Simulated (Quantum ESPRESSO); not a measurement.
Input of a Quantum ESPRESSO 7.5 run:

File pw.in:

```
&CONTROL
  calculation = 'scf'
  prefix = 'pwscf'
  outdir = './tmp'
  pseudo_dir = './pseudo'
  tprnfor = .true.
  tstress = .true.
  disk_io = 'nowf'
/
&SYSTEM
  ibrav = 0
  nat = 2
  ntyp = 2
  ecutwfc = 45
  ecutrho = 360
  nbnd = 23
  occupations = 'smearing'
  smearing = 'fd'
  degauss = 0.00367493
/
&ELECTRONS
  conv_thr = 4d-10
  electron_maxstep = 120
  mixing_beta = 0.5
/
ATOMIC_SPECIES
Pt   195.0840 pt_pbesol_v1.4.uspp.F.UPF
Ir   192.2170 ir_pbesol_v1.2.uspp.F.UPF
CELL_PARAMETERS angstrom
   1.3924249017    0.8039168918    4.4996969227
  -1.3924249017    0.8039168918    4.4996969227
   0.0000000000   -1.6078337837    4.4996969227
ATOMIC_POSITIONS crystal
Pt     0.4924680000    0.5092560000    0.5029010000
Ir     0.0148990000   -0.0006940000   -0.0043340000
K_POINTS automatic
11 11 11 0 0 0
```

Potentials or basis: GBRV 1.5 PBEsol.

Command:

```bash
$ OMP_NUM_THREADS=1 mpirun -n 2 pw.x -nk 2 -in pw.in > pw.out
```

(1) What does it give for the largest force?

(2) Predict the pressure.

(3) Estimate the band gap on the k mesh.

Answers

(1) 0.340 eV/Å.

(2) -12.2 GPa.

(3) none (metal or under the smearing width).

Run time: the PBEsol single point behind this (2 atoms in its input) needed 5.3 min of wall time on 2 MPI ranks of Arm Neoverse V1. The host was shared, so the time is rough.
